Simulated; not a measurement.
## Relativistic treatment of TiRh

```xyz
2
Lattice="2.9880 0.0000 0.0000 0.0000 2.9880 0.0000 0.0000 0.0000 3.3500" Properties=species:S:1:pos:R:3 pbc="T T T"
Ti    1.4940    1.4940    1.6750
Rh    0.0000    0.0000    0.0000
```

Atoms are numbered in the order listed.

The conventional cell has a = 2.988 Å, b = 2.988 Å, c = 3.350 Å, α = 90.00°, β = 90.00°, γ = 90.00°. Around Ti (atom 1) lie 8 Rh at 2.70 Å and 4 Ti at 2.99 Å. Around Rh (atom 2) lie 8 Ti at 2.70 Å and 4 Rh at 2.99 Å.

The cell is COD entry 1523124, as deposited and not checked against the literature; nothing was relaxed.

Spin polarisation is left out, and whether a magnetic state lies lower isn't shown here.

One fixed cell is solved with PBE by LAPW (all electrons) under different relativistic treatments. Pressure is positive in compression.

The runs use a Γ-centred 14×14×12 k mesh, Fermi–Dirac smearing of 0.05 eV, basis error target 0.25 meV/atom, no spin polarisation.

```
                          setting  P (GPa)
              scalar-relativistic     0.49
                 non-relativistic        ?
         with spin–orbit coupling        ?
scalar-relativistic, point nuclei     0.49
```

What belongs in the row "non-relativistic", column "P (GPa)"?

4.91.

Fill in "P (GPa)" for the row "with spin–orbit coupling".

0.53.

Run times: 4 timed runs behind this (inputs of 2 atoms) took 63 s to 27 min of wall time each, on one thread (processor not recorded). The program was a development build.
